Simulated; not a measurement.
**InSb: how the k-point mesh moves the results**

Theory: DFT PBE, scalar-relativistic, plane waves, PAW.

```cif
data_structure
_symmetry_space_group_name_H-M 'P 1'
_symmetry_Int_Tables_number 1
_cell_length_a 4.3450
_cell_length_b 4.3450
_cell_length_c 6.1269
_cell_angle_alpha 90.000
_cell_angle_beta 90.000
_cell_angle_gamma 90.337
_cell_volume 115.67
loop_
_atom_site_label
_atom_site_type_symbol
_atom_site_fract_x
_atom_site_fract_y
_atom_site_fract_z
_atom_site_occupancy
In1 In 0.27941 0.72059 0.25000 1
In2 In 0.72059 0.27941 0.75000 1
Sb1 Sb 0.77721 0.22279 0.25000 1
Sb2 Sb 0.22279 0.77721 0.75000 1
```

* plane-wave cutoff: 420 eV
* occupation rule: Gaussian smearing, 0.1 eV
* spin treatment: unpolarised

The atoms stay fixed while the k-point mesh is varied. ΔE is the energy extrapolated to zero smearing, less that of the reference run (16×16×12). The cell isn't necessarily relaxed at this level. The meshes are Γ-centred. Spin–orbit coupling is left out. Pressure is positive in compression.

Times are rough; the reference took 100 s on 1 thread of Arm Neoverse V2 (shared host), peak memory 1.4 GiB.

(1) Tried: 1×1×1, 2×2×1, 2×2×2, 4×4×2, 4×4×4, 6×6×4, 8×8×6, 10×10×8, 12×12×10, 14×14×10, 16×16×12. From which k-point mesh on does the energy per atom stay within 100, 10 and 1 meV of the reference?

## Answers

(1) 4×4×2 for 100 meV, 8×8×6 for 10 meV, none but the reference for 1 meV. The reference itself isn't shown to be converged. At 8×8×6, where the energy is within 10 meV, force components already agree to within 0.008 eV/Å, where the largest force is 0.025 eV/Å.

```tsv
mesh	ΔE (meV/atom)	P (GPa)	largest change of a force component (eV/Å)	irreducible points	wall time (s)
1×1×1	1525	23.85	0.465	1	0.76
2×2×1	-161	3.57	0.630	3	1.2
2×2×2	325	4.21	0.079	6	1.9
4×4×2	41.0	0.96	0.077	14	3.4
4×4×4	62.0	0.88	0.263	21	5
6×6×4	11.0	0.21	0.056	39	7.8
8×8×6	-2.17	0.10	0.008	84	17
10×10×8	1.88	0.09	0.014	155	37
12×12×10	-0.15	0.07	0.007	258	49
14×14×10	1.35	0.06	0.015	342	66
16×16×12	0.00	0.06	0.000	511	100
```

This form isn't the usual stable structure of the compound.